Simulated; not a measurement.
## H2SO4: field gradients at two levels of theory

Cell: a Materials Project structure (computed, not necessarily an observed phase), taken as it stands.

Space group C2/c (No. 15); a = 8.1026, b = 4.6449, c = 8.5322 Å, β = 111.76°.

| site | Wyckoff | site symmetry | x | y | z |
| --- | --- | --- | --- | --- | --- |
| H | 8f | 1 | 0.3671 | 0.1515 | 0.8649 |
| S | 4e | 2 | 0.5000 | 0.4277 | 0.7500 |
| O7 | 8f | 1 | 0.4899 | 0.2274 | 0.8897 |
| O11 | 8f | 1 | 0.1605 | 0.0876 | 0.8236 |

One atom of each set is listed; the run and its k-mesh use a cell of 14 atoms with edges of 4.67, 4.67, 8.53 Å.

First run. Computed with an electronic-structure code: DFT, PBE, plane waves and PAW, scalar-relativistic, 420 eV cutoff, Γ-centred 5×5×3 k-points, Fermi–Dirac smearing 0.02 eV.

| site | V_zz (10²¹ V/m²) | η |
| --- | --- | --- |
| H | 2.88 | 0.14 |
| S | -4.97 | 0.65 |
| O7 | 14.76 | 0.79 |
| O11 | 12.67 | 0.06 |

Second run. The same atoms and settings, except that the functional is r2SCAN and the cutoff is 500 eV.

Task: What does the second run give?

Result: 

```json
{"site": "H", "V_zz": "2.78", "η": "0.15", "change of V_zz": "-0.10"}
{"site": "S", "V_zz": "-5.29", "η": "0.64", "change of V_zz": "-0.32"}
{"site": "O7", "V_zz": "15.17", "η": "0.79", "change of V_zz": "+0.41"}
{"site": "O11", "V_zz": "13.00", "η": "0.06", "change of V_zz": "+0.33"}
```

The largest change of V_zz is on O7, from 14.76 to 15.17. In per cent, |V_zz| changes by -3 on H, +7 on S, +3 on O (all sites that start above 0.5).

For the first run: At this cell the PBE pressure is 7 GPa, so with PBE the cell would grow if it were relaxed. The entry's cell may itself be off. The largest force is 1.2 eV/Å, so the atoms aren't at the calculated equilibrium and relaxing them would move these values.
For the second run: The largest force is 0.4 eV/Å, so the atoms aren't at the calculated equilibrium and relaxing them would move these values.

Of two timed runs behind this (inputs of 14 atoms), the shorter took 11 s of wall time and the longer 24 s, on one thread of Arm Neoverse V2. Launch command: `dft run input.yaml --threads 1 --pin off --max-ram 2560MiB --backend cpu --events-out ev --progress --plain --runs-dir out`. The hosts were shared, so the times are rough. The program was a development build.
